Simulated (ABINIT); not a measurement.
A run of ABINIT 10.8.3 (patched build):

The input run.abi:

```
pp_dirpath "./"
pseudos "Te.GGA_PBE-JTH.xml, In.GGA_PBE-JTH.xml"

acell 4.3557777721 4.3557777721 4.3557777721 Angstrom
rprim
     0.0000000000     0.7071067812     0.7071067812
     0.7071067812     0.0000000000     0.7071067812
     0.7071067812     0.7071067812     0.0000000000
ntypat 2
znucl 52 49
natom 2
typat 1 2
xred
     0.5000000000     0.5000000000     0.5000000000
     0.0000000000     0.0000000000     0.0000000000

ecut 17.0
pawecutdg 34.0

kptopt 1
ngkpt 6 6 6
nshiftk 1
shiftk 0.0 0.0 0.0

ixc 11

nband 14
occopt 3
tsmear 0.05 eV

nstep 100
tolvrs 1.0e-9

iomode 3
prtwf 0
prtden 0
prteig 0
prtebands 0
enunit 2
```

Potentials or basis: JTH PAW PBE v2.0.

Launch:

```sh
$ abinit run.abi > log 2>&1
```

Hardware: 1 thread of Arm Neoverse V1 (shared host).

Problem. How long does it take, and how much memory?

Solution. Wall time 11 s on 1 thread of Arm Neoverse V1, on a shared host, peak memory 0.11 GiB. Counts: scf iterations 10, mpi ranks 1, k points 16, bands 14, plane waves 1341.
